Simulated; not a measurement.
# Calculated with an electronic-structure code: Mn3ZnN, settings compared

input.yaml:

```yaml
crystal:
  lattice:
    - [3.941473, 0.0, 0.0]
    - [0.0, 3.941473, 0.0]
    - [0.0, 0.0, 3.941473]
  atoms:
    - { symbol: Mn, position: [0.0, 0.5, 0.5] }
    - { symbol: Mn, position: [0.5, 0.0, 0.5] }
    - { symbol: Mn, position: [0.5, 0.5, 0.0] }
    - { symbol: Zn, position: [0.0, 0.0, 0.0] }
    - { symbol: "N", position: [0.5, 0.5, 0.5] }
  symmetry: { tolerance: 0.0003 }
kpoints:
  mp_grid: { grid: [5, 5, 5], shift: [0, 0, 0] }
magnetization:
  spin_polarized: false
scf:
  occupations: { method: methfessel_paxton, width: 0.0593 }
hamiltonian:
  pseudopotentials: { kind: paw }
  xc: pbe
basis:
  ecutwfc: 420
output:
  forces: true
  stress: true
  eigenvalues: true
```

Launch command:

```bash
dft run input.yaml --threads 1 --pin off --max-ram 2560MiB --backend cpu --events-out ev --progress --plain --runs-dir out
```

Origin of the cell: a database entry, scaled a little.

Output of this run (shortened):

```
SCF iter   1: F=—  HF=-15399.296524 eV  Δρ=1.35e-2  dr2=2.13e-2
SCF iter   2: F=—  HF=-15399.292367 eV  S|Δr|=    0.00e0  Δρ=4.44e-3  dr2=1.88e-3
SCF iter   3: F=—  HF=-15399.292549 eV  S|Δr|=    0.00e0  Δρ=2.11e-3  dr2=5.03e-4
SCF iter   4: F=—  HF=-15399.292599 eV  S|Δr|=    0.00e0  Δρ=2.75e-4  dr2=1.52e-5
SCF iter   5: F=—  HF=-15399.292810 eV  S|Δr|=    0.00e0  Δρ=1.32e-4  dr2=4.90e-6
SCF iter   6: F=—  HF=-15399.292808 eV  S|Δr|=    0.00e0  Δρ=7.60e-5  dr2=1.09e-6
SCF iter   7: F=-15399.292808 eV  HF=-15399.292808 eV  S|Δr|=    0.00e0  Δρ=1.67e-5  dr2=6.43e-8
SCF 1 converged in 7 iterations: F = -15399.292808 eV  dr2 = 6.43e-8
SCF converged after 7 iterations
Stability not checked: this state was not tested for a lower state beside it, because cold or Methfessel-Paxton smearing, or corrected tetrahedra, fill the levels in a way that the test cannot read (fill_not_monotonic; […]
Free energy (F): -15399.292808 eV
Harris-Foulkes:  -15399.292808 eV  (|F-HF|=3.07e-9)
Internal energy: -15399.286356 eV  (E = F + TS)
E sigma→0 (E₀):  -15399.291195 eV
Entropy (-TS):   -0.006452 eV (-1.290 meV/atom)
Fermi energy:    14.176411 eV
--- Per-component energies (eV) ---
  E_band       = -628.123087
  E_kinetic    = 1174.154906
  E_local      = -7386.241127  (includes V_loc(G=0)·N_el)
  E_nonlocal   = 1376.141712
  E_hartree    = 3037.374740
  E_xc         = -536.849422
  E_vxc        = -563.102373  (∫ρ·V_xc dr)
  E_paw        = -5849.183539  (= ΣΔE_a)
  E_vpaw       = -1303.829494  (= ΣTr[D̂ρ^β])
  E_aug_tail   = -0.000364  (compensation charges beyond the density's cutoff)
  E_ewald      = -7214.683260
  E_smearing   = -0.006452  (= −TS)
  Σ components = -15399.292808   (vs F -15399.292808, Δ=0.00e0)
--- Forces (eV/Å), atoms counted from 1 ---
  atom   1  Mn     0.000000     0.000000     0.000000
  atom   2  Mn     0.000000    -0.000000     0.000000
  atom   3  Mn     0.000000     0.000000    -0.000000
  atom   4  Zn     0.000000    -0.000000    -0.000000
  atom   5  N      0.000000    -0.000000     0.000000
  max |Σ_I F_I| component: 0.0 eV/Å
--- Stress (GPa, compression-positive) ---
      -26.042809      -0.000000      -0.000000
       -0.000000     -26.042809       0.000000
       -0.000000       0.000000     -26.042809
  P = ⅓ Tr σ = -26.0428 GPa (-260.428 kbar)
```

The same input was run again with these changes:

1. `kpoints.mp_grid.grid` [5, 5, 5] → [6, 6, 6]
2. `scf.mixing.preconditioner` default → resta
3. `hamiltonian.xc` pbe → revpbe
4. `hamiltonian.pseudopotentials` { kind: paw } → { kind: nc }

```csv
run,end,SCF iterations,P (GPa),max force component (eV/Å),moment (μB),ΔE(σ→0) (meV/atom)
base,converged,7,-26.04,0.000,–,0
1,converged,7,-26.11,0.000,–,-3.05
2,converged,8,-26.04,0.000,–,0.00
3,converged,8,-23.00,0.000,–,–
4,converged,10,-68.88,0.000,–,–
```

Energies are compared only where functional, datasets, charge and starting cell are the same.

Caveats of the base run: no spin polarisation, so a magnetic state may lie lower; the k mesh is coarse if the cell is a metal.

Run 3: forces of this functional can be a tenth off on datasets made under PBE.
Run 4: the cutoff lies below the datasets' advice.

Time of the base run: 2 s on 1 thread of Arm Neoverse V1 (shared host), peak memory 0.32 GiB, from the program's own first density.
